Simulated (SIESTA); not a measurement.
# FePtO2 (C2/m) in SIESTA: equation of state, part 2 of 2

SIESTA 5.4.2.

### Step 6. Single point, PBEsol, collinear spin, ferromagnetic start, 12.46 Å³/atom

File FePtO2.fdf:

```
SystemName                      FePtO2
SystemLabel                     FePtO2
NumberOfSpecies                 3
NumberOfAtoms                   4
%block ChemicalSpeciesLabel
  1  78 Pt
  2  26 Fe
  3   8 O
%endblock ChemicalSpeciesLabel

LatticeConstant                 1.0 Ang
%block LatticeVectors
     2.6294037316    -1.5157342534     0.0000000000
     2.6294037316     1.5157342534     0.0000000000
    -1.7616590869     0.0000000000     6.2527999605
%endblock LatticeVectors
AtomicCoordinatesFormat         Fractional
%block AtomicCoordinatesAndAtomicSpecies
     0.0000000000     0.0000000000     0.0000000000  1  Pt
     0.5000000000     0.5000000000     0.5000000000  2  Fe
     0.8891880000     0.8891880000     0.6709890000  3  O
     0.1108120000     0.1108120000     0.3290110000  3  O
%endblock AtomicCoordinatesAndAtomicSpecies

%block kgrid.MonkhorstPack
   10   0   0  0.0
    0  10   0  0.0
    0   0   5  0.0
%endblock kgrid.MonkhorstPack
XC.Functional                   GGA
XC.Authors                      PBEsol
PAO.BasisSize                   DZP
PAO.EnergyShift                 0.003 Ry
Mesh.Cutoff                     800 Ry
Spin                            polarized
%block DM.InitSpin
    1   0.000
    2   3.000
    3   0.000
    4   0.000
%endblock DM.InitSpin
OccupationFunction              FD
ElectronicTemperature           0.05 eV
MaxSCFIterations                200
SCF.MustConverge                false
SCF.Mixer.Method                Pulay
SCF.Mixer.Weight                0.1
SCF.Mixer.History               10
SCF.DM.Tolerance                5.0e-05
SCF.H.Tolerance                 1.0e-03 eV
WriteForces                     true
Charge.Mulliken                 end
%block PAO.Basis
  Pt 5
  n=5 0 2
    2.732 0.000
  n=6 0 2
    7.268 0.000
  n=5 1 2
    3.260 0.000
  n=6 1 1
    7.268
  n=5 2 2
    5.669 0.000
  Fe 5
  n=3 0 2
    2.625 0.000
  n=4 0 2
    7.520 0.000
  n=3 1 2
    2.943 0.000
  n=4 1 1
    7.520
  n=3 2 2
    4.859 0.000
%endblock PAO.Basis
```

Potentials or basis: PseudoDojo 0.4 standard (PBEsol files), DZP (energy shift 0.003 Ry; two zetas on semicore shells).

On the command line:

```console
siesta FePtO2.fdf > FePtO2.out 2>&1
```

FePtO2.out:

```text
Version         : 5.4.2

[... 6 lines left out ...]
 NOTE: Please see the manual for full details and compatibility measures.

reinit: Reading from file FePtO2.fdf

reinit: -----------------------------------------------------------------------
reinit: System Name: FePtO2
reinit: -----------------------------------------------------------------------
reinit: System Label: FePtO2
reinit: -----------------------------------------------------------------------

NOTE on units for spin output:
{S} is the spin magnetic moment, in units of the Bohr magneton,
assuming a g-factor for the electron spin of exactly 2.
The spin magnetic moment is then numerically equal to the charge inbalance,
in units of electrons, between the spin-up and -down channels.

initatom: Reading input for the pseudopotentials and atomic orbitals ----------
Species number:   1 Atomic number:   78 Label: Pt
Species number:   2 Atomic number:   26 Label: Fe
Species number:   3 Atomic number:    8 Label: O

Ground state valence configuration (from tables):   6s01  6p00  5d09  5f00
Ground state valence configuration (from tables):   4s02  4p00  3d06  4f00
[... 1003 lines left out ...]
               5pz     5px     6py     6pz     6px     5dxy    5dyz    5dz2
               5dxz    5dx2-y2 5dxy    5dyz    5dz2    5dxz    5dx2-y2
   1  8.870   0.984   0.016   0.481  -0.124   0.969   0.964   0.969   0.033
              0.037   0.033   0.091   0.056   0.091   0.843   0.886   0.513

              0.886   0.842   0.053   0.064   0.064   0.064   0.054

Species: Fe
Atom  Qatom  Qorb
               3s      3s      4s      4s      3py     3pz     3px     3py
               3pz     3px     4py     4pz     4px     3dxy    3dyz    3dz2
               3dxz    3dx2-y2 3dxy    3dyz    3dz2    3dxz    3dx2-y2
   2  5.561   0.978   0.015   0.180  -0.052   0.979   0.981   0.979   0.021
              0.021   0.021   0.069   0.059   0.069   0.280   0.296   0.262

              0.301   0.282  -0.041  -0.034  -0.027  -0.035  -0.041

Species: O
Atom  Qatom  Qorb
               2s      2s      2py     2pz     2px     2py     2pz     2px
               3Pdxy   3Pdyz   3Pdz2   3Pdxz   3Pdx2-y2
   3  3.300   0.971  -0.050   0.908   0.934   0.909  -0.116  -0.164  -0.116
              0.003   0.007   0.005   0.007   0.003
   4  3.300   0.971  -0.050   0.908   0.934   0.909  -0.116  -0.164  -0.116
              0.003   0.007   0.005   0.007   0.003

mulliken: Qtot =       21.031

Mulliken Atomic Populations:
Atom #   charge [q] valence [e]      Sz [e]  Species
     1     0.353216   17.646784   -0.092816  Pt
     2     1.206095   14.793905    3.671203  Fe
     3    -0.779655    6.779655    0.180170  O
     4    -0.779655    6.779655    0.180170  O
 Total     0.000000                3.938727

Job completed
```

Run time: 4.1 min. Hardware: 1 thread of Intel Xeon Platinum 8375C at 2.90GHz (Ice Lake), shared host; peak memory 0.38 GiB.

What came out:

| Item | Value |
| --- | --- |
| Free energy | -7854.3879 eV |
| Pressure | -16.9 GPa |
| Largest force | 0.478 eV/Å |
| Band gap on the k mesh | none (metal or under the smearing width) |
| Net moment | 3.94 μB per cell |
| Site moments | Pt -0.09; Fe +3.67; O +0.18 μB |

Caveat: short orbitals over semicore shells can move pressures by several GPa; the basis of atomic orbitals isn't converged, which shifts pressures, moduli and gaps; a cell with one magnetic atom can't hold antiferromagnetic order, which such compounds often take; semilocal functionals often make such compounds metallic where correlation or magnetic order opens a gap, which also shifts bond lengths.

### Step 7. Single point, PBEsol, collinear spin, ferromagnetic start, 12.70 Å³/atom

FePtO2.fdf: that of step 6 with these lines changed.

```diff
@@ -12,5 +12,5 @@
 %block LatticeVectors
-     2.6294037316    -1.5157342534     0.0000000000
-     2.6294037316     1.5157342534     0.0000000000
-    -1.7616590869     0.0000000000     6.2527999605
+     2.6461519776    -1.5253888720     0.0000000000
+     2.6461519776     1.5253888720     0.0000000000
+    -1.7728801480     0.0000000000     6.2926277856
 %endblock LatticeVectors
```

On the command line:

```console
siesta < FePtO2.fdf > FePtO2.out 2>&1
```

Wall time 5.5 min (1 thread of Intel Xeon Platinum 8375C at 2.90GHz (Ice Lake), shared host); peak memory 0.38 GiB.

The run converged. Its results:

| Quantity | Value |
| --- | --- |
| Free energy | -7854.2809 eV |
| Pressure | -18.9 GPa |
| Largest force | 0.465 eV/Å |
| Band gap on the k mesh | none (metal or under the smearing width) |
| Net moment | 4.02 μB per cell |
| Site moments | Pt -0.10; Fe +3.73; O +0.19 μB |

Caveat: short orbitals over semicore shells can move pressures by several GPa; the basis of atomic orbitals isn't converged, which shifts pressures, moduli and gaps; a cell with one magnetic atom can't hold antiferromagnetic order, which such compounds often take; semilocal functionals often make such compounds metallic where correlation or magnetic order opens a gap, which also shifts bond lengths.

### Step 8. Equation of state, PBEsol, collinear spin, ferromagnetic start

Potentials or basis: PseudoDojo 0.4 standard (PBEsol files), DZP (energy shift 0.003 Ry; two zetas on semicore shells).

This step only gathers the single runs of the series.

What came out:

```
Equilibrium volume                        : 10.61 Å³/atom (rough: see the caveat)
Bulk modulus at fixed shape and positions : 80 GPa (rough)
```

Energy against volume, from the lowest point:
```
volume (Å³/atom)  energy (meV/atom)
          11.262               0.00
          11.502              10.16
          11.741              23.39
          11.981              40.18
          12.221              60.43
          12.460              84.09
          12.700             110.84
```

Caveat: the fit is doubtful: noisy points or a state that changes with volume; the minimum lies near or beyond the end of the volumes run; short orbitals over semicore shells can move pressures by several GPa; the cell was scaled at fixed shape and fractional positions, which overstates the stiffness of a crystal with free parameters, most of all of layers and chains; the basis of atomic orbitals isn't converged, which shifts pressures, moduli and gaps.
